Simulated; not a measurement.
**Fe (P-1): the held moment from field and pressure**

```yaml
crystal:
  lattice:
    - [2.41537, 0.00000, 0.00000]
    - [1.20126, 2.35867, 0.00000]
    - [0.00726, -0.00016, 4.27309]
  atoms:
    - { symbol: Fe, position: [0.86300, 0.77052, 0.75000] }
    - { symbol: Fe, position: [0.13700, 0.22948, 0.25000] }
```

The source of the geometry is a structure from the Materials Project; atoms and cell stay fixed.

Functional, mesh and filling: r²SCAN, 13×12×7 k mesh, Fermi–Dirac smearing of 0.05 eV. PAW means the program on its default frozen-core files. Site moments are integrated in spheres about the atoms. Start moments (μB): Fe1 3, Fe2 3.

The free run ends with 5.54 μB per cell. Further runs hold the cell's moment M by two Fermi levels; B is half their difference over μB, positive where the field raises M. Some of them:

```csv
M (μB/cell),B (T),ΔF over the free run (meV/cell),pressure (GPa)
3.71,-9456,776.6,-18.4
6.92,22178,833.5,20.3
8.31,54004,3872.8,53.5
```

Problem. Another run of the series gave B (T) = -6663, ΔF over the free run (meV/cell) = 144.5, pressure (GPa) = -7.2. Which moment was held?
A. 1.83
B. 4.98
C. 6.09

Solution. B. M (μB/cell) = 4.98.

Problem. Another run of the series gave B (T) = -5898, ΔF over the free run (meV/cell) = 1677.5, pressure (GPa) = -29.9. Which moment was held?
A. 4.98
B. 1.83
C. 6.09

Solution. B. M (μB/cell) = 1.83.

The whole series:

```tsv
M (μB/cell)	B (T)	ΔF over the free run (meV/cell)	pressure (GPa)
1.83	-5898	1677.5	-29.9
3.71	-9456	776.6	-18.4
4.98	-6663	144.5	-7.2
6.09	7294	116.2	6.7
6.92	22178	833.5	20.3
8.31	54004	3872.8	53.5
```

The PAW files were made with PBE; the program remakes their cores once for the run's functional and then keeps them frozen. The runs typed with the search for lower states off end where their start leads. r²SCAN is known to give itinerant transition metals moments and polarisation energies that are too large. None of this fixes the real material's magnetic order: only patterns that fit the cell were computed, at zero temperature, with a functional that can overstate moments.

Run times: 7 timed runs behind this (inputs of 2 atoms) took 1.7 to 4.2 min of wall time each (median 1.9 min), on one thread of Arm Neoverse V1. Launch command: `dft run input.yaml --threads 1 --pin off --max-ram 3072MiB --backend cpu --events-out ev --progress --plain --runs-dir out`. The hosts were shared, and the program was a development build.
